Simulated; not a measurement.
MoSe$_{2}$ (R3m)

Method: DFT PBE, scalar-relativistic, plane waves, PAW.

Settings: cutoff 420 eV, Γ-centred mesh 12×12×12 on the computed 3-atom cell, Gaussian smearing of 0.02 eV; no spin polarisation.

The structure is relaxed at this level of theory with its symmetry kept, and needn't be the ground state of this composition.

```cif
data_structure
_symmetry_space_group_name_H-M 'P 1'
_symmetry_Int_Tables_number 1
_cell_length_a 7.8633
_cell_length_b 7.8633
_cell_length_c 7.8633
_cell_angle_alpha 24.378
_cell_angle_beta 24.378
_cell_angle_gamma 24.378
_cell_volume 72.82
loop_
_atom_site_label
_atom_site_type_symbol
_atom_site_fract_x
_atom_site_fract_y
_atom_site_fract_z
_atom_site_occupancy
Mo1 Mo 0.66681 0.66681 0.66681 1
Se1 Se 0.26054 0.26054 0.26054 1
Se2 Se 0.40642 0.40642 0.40642 1
```

| Quantity | Value |
| --- | --- |
| Space group | R3m (No. 160) |
| Volume per atom | 24.27 Å³ |
| Formation energy from the elements' standard states (uncorrected) | -0.683 eV/atom |
| Kohn–Sham band gap | 1.45 eV |
| Orbital (Löwdin) character of the top 1 eV of the valence band | Mo 4d 59 %, Se 4p 38 % |
| Orbital (Löwdin) character of the lowest 1 eV of the conduction band | Mo 4d 65 %, Se 4p 30 % |
| Bader charge by site (e) | Mo (1 in the cell) 0.98, Se (1 in the cell) -0.49, Se (1 in the cell) -0.49 |

The cell holds layers, chains or molecules and no dispersion correction was added, so their binding is poorly described.

A magnetic start lost its moments in a first run, so spin was left out; other magnetic orders weren't tried.

It was relaxed from a cell as deposited in COD. Kohn–Sham gaps at this level usually fall short of measured ones. Löwdin shares on free-atom orbitals overweight diffuse shells in the empty bands.

Wall time of the runs with 3 atoms in the input, where recorded: PBE single point (2 runs), 8.1 to 80 s each; PBE cell relaxation, 2.3 min. They ran on one thread of Intel Xeon 6975P-C (Granite Rapids). Launch command: `dft run input.yaml --threads 1 --pin off --max-ram 2560MiB --backend cpu --events-out ev --progress --plain --runs-dir out`. The times give a sense of scale, and aren't a controlled comparison. The hosts were shared, and the program was a development build.
